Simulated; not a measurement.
ZrTiN2 under changes of volume

One of the cells (10.980 Å³/atom); the others are scaled copies at fixed shape and fractional positions:

```
Zr Ti N
1.0
     1.57391    0.90870    5.11815
    -1.57391    0.90870    5.11815
     0.00000   -1.81740    5.11815
Zr Ti N
1 1 2
Direct
  0.50000 0.50000 0.50000
  0.00000 0.00000 0.00000
  0.25633 0.25633 0.25633
  0.74367 0.74367 0.74367
```

The cell comes from a database or a generator and needn't be the stable form of this composition.

```yaml
Program: an electronic-structure code
Functional: PBE
Potentials_or_basis: built-in PAW
Cutoff: "420 eV (not typed: the program's choice for these potentials)"
k_mesh: 10 × 10 × 10
Occupations: fermi-dirac, width 0.05 eV
Spin: no spin polarisation
```

```tsv
volume (Å³/atom)	energy over the lowest point (meV/atom)	pressure (GPa)	largest force (eV/Å)
10.321	?	?	?
10.541	7.19	8.2	0.104
10.760	0.00	2.4	0.156
10.980	0.34	-2.8	0.203
11.200	7.47	-7.5	0.246
11.419	20.68	-11.7	0.285
11.639	39.35	-15.4	0.321
```

What does the run at 10.321 Å³/atom give?

Energy over the lowest point 22.78 meV/atom; pressure 14.7 GPa; largest force 0.048 eV/Å.

Worked out: A Birch-Murnaghan fit of order 3 (a polynomial in V^(-2/3)) to the other rows has its minimum at 10.86 Å³/atom with B0 = V·E''(V) = 260 GPa and B' = 4.4 at fixed shape and positions, which overstates the stiffness. It gives 22.88 meV/atom at 10.321 Å³/atom, against the run's 22.78, and -dE/dV = 14.7 GPa, against 14.7.

Energies are extrapolated to zero smearing.

Cost: 7 timed runs behind this (PBE single point; inputs of 4 atoms) took 2.1 to 3.2 s of wall time each (median 3 s), on 2 threads of Arm Neoverse V2. Launch command: `dft run input.yaml --threads 2 --pin off --max-ram 5120MiB --backend cpu --events-out ev --progress --plain --runs-dir out`. The hosts were shared, so the times are rough. The program was a development build.
